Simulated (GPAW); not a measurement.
Crystal: SrFeO3.

```
CELL_PARAMETERS angstrom
3.82881 0.00000 0.00000
0.00000 3.82881 0.00000
0.00000 0.00000 3.82881
ATOMIC_POSITIONS crystal
Sr 0.00000 0.00000 0.00000
Fe 0.50000 0.50000 0.50000
O 0.50000 0.50000 0.00000
O 0.50000 0.00000 0.50000
O 0.00000 0.50000 0.50000
```

The cell is a database's computed one.

Base run:

| Item | Value |
| --- | --- |
| Program | GPAW 26.7.0 |
| Functional | PBEsol |
| Potentials or basis | PAW data sets generated in the run's folder for this functional |
| Cutoff | 800 eV |
| Basis | pw |
| k mesh | 6 × 6 × 6 |
| Occupations | fermi-dirac, width 0.05 eV |
| Spin | collinear spin, ferromagnetic start |
| Starting moments | [0.0, 3.0, 0.0, 0.0, 0.0] μB |
| Hubbard terms | Fe d U = 1 eV |

Its results: pressure -0.6 GPa; net moment 3.83 μB per cell; site moments Sr +0.01; Fe +3.19; O +0.12 μB.

Q: The run is repeated on the same cell with these changes: hubbard terms from Fe d U = 1 eV to Fe d U = 8 eV. What comes out?

A: Pressure 10.1 GPa; net moment 4.25 μB per cell; site moments Sr +0.00; Fe +4.19; O +0.00 μB.

Caveats: a cell with one magnetic atom can't hold antiferromagnetic order, which such compounds often take.

Not every run made on this cell is shown here.

Cost: of two timed runs behind this (PBEsol+U band structure; inputs of 5 atoms), the shorter needed 5.9 min of wall time and the longer 6.3 min, on one thread of Intel Xeon at 2.5 GHz (Skylake/Cascade Lake). The hosts were shared with other jobs.
